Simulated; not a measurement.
Crystal: TaSe2.

```
Ta Se
1.0
     1.73590    1.00222    6.73927
    -1.73590    1.00222    6.73927
     0.00000   -2.00445    6.73927
Ta Se
1 2
Direct
  0.99994 0.99994 0.99994
  0.58417 0.58417 0.58417
  0.74889 0.74889 0.74889
```

Measurements of this composition are mostly on another form, of space group No. 194.

- Program: an electronic-structure code
- Task: relaxation of cell and atoms
- Functional: PBE
- Dispersion: D3(BJ)
- Potentials or basis: built-in PAW
- Cutoff: 420 eV (not typed: the program's choice for these potentials)
- k mesh: 9 × 9 × 9
- Occupations: fermi-dirac, width 0.05 eV
- Spin: no spin polarisation

At the start: volume 23.45 Å³/atom.

Q: How do energy, volume and symmetry change on relaxing?

A: It ends after 7 steps and the volume is 21.23 Å³/atom (-9.5 %); space group R3m (No. 160, to 0.05 Å).

The path:
| step | energy change (eV) | largest force (eV/Å) | volume (Å³) |
| --- | --- | --- | --- |
| 1 | 0.0000 | 0.1308 | 70.35 |
| 2 | -0.0407 | 0.0537 | 67.21 |
| 3 | -0.0594 | 0.0338 | 65.16 |
| 4 | -0.0640 | 0.0584 | 62.77 |
| 5 | -0.0661 | 0.0275 | 63.66 |
| 6 | -0.0661 | 0.0026 | 63.70 |
| 7 | -0.0653 | 0.0023 | 63.70 |

Final structure:
```
Ta Se
1.0
     1.71255    0.98874    6.26980
    -1.71255    0.98874    6.26980
     0.00000   -1.97749    6.26980
Ta Se
1 2
Cartesian
  0.0000 0.0000 18.8095
  0.0000 0.0000 10.8573
  0.0000 0.0000 14.2156
```

Caveat: the plane-wave basis is chosen anew once the cell has moved, so the energies of steps on either side of that aren't comparable; pairwise dispersion overbinds metals, which lowers pressure and volume.

A run of the PBE+D3(BJ) cell relaxation behind this (3 atoms in its input) took 85 s of wall time on one thread of Intel Xeon at 2.3 GHz, with a peak memory of 0.51 GiB. The command was `dft run input.yaml --threads 1 --pin off --max-ram 3584MiB --backend cpu --events-out ev --progress --plain --runs-dir out`. The host was shared with other jobs. The program was a development build.
